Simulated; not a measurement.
**Li2Se with phosphorus replacing Se: gradients before and after relaxing the atoms**

Start: a supercell of Li2Se (antifluorite type, Fm-3m) built from a computed structure from the Materials Project (it need not be an observed phase), with all atoms left at the host's positions.

Space group Fm-3m (No. 225); a = 11.9042 Å.

| site | Wyckoff | site symmetry | x | y | z |
| --- | --- | --- | --- | --- | --- |
| Li1 | 32f | .3m | 0.3750 | 0.3750 | 0.3750 |
| Li4 | 32f | .3m | 0.8750 | 0.6250 | 0.6250 |
| P | 4a | m-3m | 0.0000 | 0.0000 | 0.0000 |
| Se18 | 24d | m.mm | 0.2500 | 0.2500 | 0.0000 |
| Se24 | 4b | m-3m | 0.5000 | 0.5000 | 0.5000 |

One atom of each set is listed; the run and its k-mesh use a cell of 24 atoms with edges of 8.42, 8.42, 8.42 Å.

All values are calculated (DFT, PBE, plane waves and PAW, scalar-relativistic, 420 eV cutoff, Γ-centred 3×3×3 k-points, Fermi–Dirac smearing 0.01 eV, cell charge -1), not measured.

The largest force at the start is 0.58 eV/Å. Relaxing the ions at fixed cell moves them by 0.128 Å at most (atom 10, Li) and 0.077 Å rms. End positions:

Li1 (0.3731, 0.3731, 0.3731)
Li4 (0.8812, 0.6188, 0.6188)
P (0.0000, 0.0000, 0.0000)
Se18 (0.2500, 0.2500, 0.0000)
Se24 (0.5000, 0.5000, 0.5000)

```tsv
site	moved (Å)	first shell before	first shell after	V_zz before (10²¹ V/m²)	η before
Li4	0.128	3 Se at 2.58 Å, 1 P at 2.58 Å	1 P at 2.45 Å, 3 Se at 2.62 Å; also 3 Li at 2.83 Å	-0.11	0.00
P	0.000	8 Li at 2.58 Å	8 Li at 2.45 Å	0.00	–
Se18	0.000	8 Li at 2.58 Å	8 Li at 2.56–2.62 Å	-4.21	0.07
```

(1) What are V_zz and η after the relaxation?

Answers

(1) 

```
site  V_zz after  η after  change of V_zz
 Li4       -0.14     0.00           -0.03
   P        0.00        –            0.00
Se18       -0.75     0.79           +3.46
```

The largest change of V_zz is on Se18, from -4.21 to -0.75. In per cent, |V_zz| changes by -82 on Se (all sites that start above 0.5). Where |V_zz| stays above 0.1, η moves most on Se18, from 0.07 to 0.79. Other sites with |V_zz| of 0.02 or less aren't listed.

The defect repeats with the cell of 24 atoms, so it feels its images: sites between two images don't show the values beside a lone defect, and zeros or small values of η there can come from the images' arrangement. A uniform background compensates the cell's charge. With these PAW files V_zz is typically within 2 to 3 % of all-electron values, but misses above 10 % occur on Li.
Before: The neighbours have not yet relaxed around the defect (largest force 0.58 eV/Å), so a real crystal will differ.
After: The relaxation keeps the site symmetry m-3m of the start, so the impurity can't leave its site; a start off the site could end lower.

Cost: of two timed runs behind this (inputs of 24 atoms), the shorter took 11 s of wall time and the longer 29 s, on one thread of AMD EPYC 9R45 (Zen 5). Launch command: `dft run input.yaml --threads 1 --pin off --max-ram 2560MiB --backend cpu --events-out ev --progress --plain --runs-dir out`. The machines were shared, so the times are rough. The program was a development build.
